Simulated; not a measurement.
BaAlSiH under changes of volume

One of the cells (21.404 Å³/atom); the others are scaled copies at fixed shape and fractional positions:

```
CELL_PARAMETERS angstrom
4.33423 0.00000 0.00000
-2.16711 3.75355 0.00000
0.00000 0.00000 5.26255
ATOMIC_POSITIONS crystal
Ba 0.00000 0.00000 0.00044
Si 0.33333 0.66667 0.54231
Al 0.66667 0.33333 0.46525
H 0.66667 0.33333 0.13491
```

The cell comes from a database or a generator and needn't be the stable form of this composition.

```yaml
Program: an electronic-structure code
Functional: PBE
Potentials_or_basis: built-in PAW
Cutoff: "420 eV (not typed: the program's choice for these potentials)"
k_mesh: 7 × 7 × 5
Occupations: fermi-dirac, width 0.05 eV
Spin: no spin polarisation
```

| volume (Å³/atom) | energy over the lowest point (meV/atom) | pressure (GPa) | largest force (eV/Å) |
| --- | --- | --- | --- |
| 20.120 | ? | ? | ? |
| 20.548 | 3.79 | 1.9 | 0.165 |
| 20.976 | 0.35 | 0.7 | 0.111 |
| 21.404 | 0.00 | -0.4 | 0.061 |
| 21.832 | 2.43 | -1.4 | 0.045 |
| 22.260 | 7.35 | -2.3 | 0.087 |
| 22.688 | 14.53 | -3.1 | 0.127 |

Q: What does the run at 20.120 Å³/atom give?

A: Energy over the lowest point 10.65 meV/atom; pressure 3.3 GPa; largest force 0.222 eV/Å.

Worked out: A Birch-Murnaghan fit of order 3 (a polynomial in V^(-2/3)) to the other rows has its minimum at 21.24 Å³/atom with B0 = V·E''(V) = 54 GPa and B' = 4.2 at fixed shape and positions, which overstates the stiffness. It gives 10.66 meV/atom at 20.120 Å³/atom, against the run's 10.65, and -dE/dV = 3.3 GPa, against 3.3.

Energies are extrapolated to zero smearing.

Cost: 7 timed runs behind this (PBE single point; inputs of 4 atoms) needed 3 to 4.2 s of wall time each (median 3.6 s), on 2 threads of Intel Xeon at 2.7 GHz. Launch command: `dft run input.yaml --threads 2 --pin off --max-ram 5120MiB --backend cpu --events-out ev --progress --plain --runs-dir out`. The hosts were shared, so the times are rough. The program was a development build.
